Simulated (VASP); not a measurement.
Write the native input for VASP 6.6.1 that does the following.

* Task: single point
* Functional: PBE
* Potentials or basis: VASP PAW PBE potentials, release 64 (Sn_d, As)
* Cutoff: 520 eV
* k mesh: 12 × 12 × 12
* Occupations: gaussian, width 0.1 eV
* Spin: no spin polarisation
* Dipole correction: no
* Further INCAR settings: ALGO = Normal; EDIFF = 1e-06; NBANDS = 16

The structure of SnAs lies in POSCAR:

```
SnAs
1.0
    0.0000000000      2.9012385317      2.9012385317
    2.9012385317      0.0000000000      2.9012385317
    2.9012385317      2.9012385317      0.0000000000
Sn As
1 1
Direct
    0.0000000000      0.0000000000      0.0000000000
    0.5000000000      0.5000000000      0.5000000000
```

One way to write it, as run:

INCAR

```
SYSTEM = SnAs
PREC = Accurate
ENCUT = 520
EDIFF = 1E-6
ISMEAR = 0
SIGMA = 0.1
LREAL = .FALSE.
LASPH = .TRUE.
NELM = 80
ALGO = Normal
ISIF = 2
LWAVE = .FALSE.
LCHARG = .FALSE.
GGA = PE
NBANDS = 16
```

KPOINTS

```
Automatic mesh
0
G
  12 12 12
  0 0 0
```

Potentials or basis: VASP PAW PBE potentials, release 64 (Sn_d, As).

Run with:

```console
$ cat potpaw_PBE.64/Sn_d/POTCAR potpaw_PBE.64/As/POTCAR > POTCAR
$ mpirun -np 1 vasp_std > vasp.out
```

Results of the run:

```json
{"Pressure": "0.1 GPa", "Band gap on the k mesh": "none (metal or under the smearing width)"}
```

It took 51 s on 1 thread of Intel(R) Xeon(R) Platinum 8488C (Sapphire Rapids), with other jobs on the host, peak memory 0.21 GiB.
